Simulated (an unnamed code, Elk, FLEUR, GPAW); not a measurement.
## Equation of state of CsH under PBEsol

It takes space group Fm-3m (No. 225, cubic). Conventional cell: a = 6.376 Å, b = 6.376 Å, c = 6.376 Å, α = 90.00°, β = 90.00°, γ = 90.00°. Cs (site symmetry m-3m) has 6 H at 3.19 Å as nearest neighbours. H (site symmetry m-3m) is surrounded by 6 Cs at 3.19 Å.

The cell was scaled at fixed shape and fractions and run with Elk, all-electron APW+lo, large basis; PBEsol, k mesh 7 × 7 × 7 on the cell of 2 atoms, fermi-dirac occupations of 0.05 eV, no spin polarisation, no spin-orbit coupling. Energies are those that the program minimises, any entropy of the smearing included.

```csv
V (Å³/atom),energy over the lowest row (meV/atom)
30.4567,0.000
31.1047,0.263
31.7527,1.320
32.4007,3.101
33.0488,?
33.6968,8.557
34.3448,12.115
```

**Question.** Fit the third-order Birch-Murnaghan form, give V0, B0 and B′, and predict the energy left open.

**Answer.** With y = (V0/V)^(2/3), E = E0 + (9 V0 B0/16) [(y - 1)³ B′ + (y - 1)² (6 - 4y)]. Least squares through the rows shown give V0 = 30.5784 Å³/atom, E0 = -0.015 meV, B0 = 10.08 GPa (1 eV/Å³ = 160.218 GPa) and B′ = 3.74, with a largest miss of 0.004 meV. At V = 33.0488 the form with these constants gives 5.535 meV; the run gave 5.534 meV an atom. Other set-ups at this level, from all their volumes (Å³/atom, GPa): FLEUR, all-electron, FLAPW: V0 30.587, B0 10.09; GPAW, PAW data sets generated for this functional: V0 30.743, B0 9.903; the unnamed code, all-electron LAPW, scalar-relativistic: V0 30.583, B0 10.15.

Wall times with 2 atoms in the input: PBEsol equation of state in the unnamed code, 17 s on one thread of AMD EPYC 7R43 (Zen 3). The times give a sense of scale. The hosts were shared, so the times are rough. The unnamed code was a development build.
